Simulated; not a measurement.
Input and command of a plane-wave DFT calculation:

```yaml
crystal:
  lattice:
    - [4.3448392139, 0.0, 0.0]
    - [-2.172419607, 3.7627411346, 0.0]
    - [0.0, 0.0, 5.21606]
  atoms:
    - { symbol: Ba, position: [0.0, 0.0, 0.0] }
    - { symbol: Al, position: [0.6666666667, 0.3333333333, 0.5395] }
    - { symbol: Ge, position: [0.3333333333, 0.6666666667, 0.3400706483] }
    - { symbol: H, position: [0.6666666667, 0.3333333333, 0.8703] }
basis:
  ecutwfc: 500
kpoints:
  mp_grid: { grid: [6, 6, 6] }
hamiltonian:
  xc: r2scan
scf:
  occupations: { method: gaussian, width: 0.05 }
output:
  forces: true
  stress: true
  eigenvalues: true
```

```bash
dft run input.yaml --threads 1 --pin off --max-ram 2560MiB --backend cpu --events-out ev --progress --plain --runs-dir out
```

Processor: Arm Neoverse V1, 1 thread, on a host shared with other jobs.

Question: How long does it run, and how much memory does it take?

Answer: About 15 s on 1 thread of Arm Neoverse V1, on a shared host, peak memory 0.5 GiB. It solves 18 bands at 34 k points (the mesh reduced by symmetry) with about 2173 plane waves, in 7 SCF iterations.
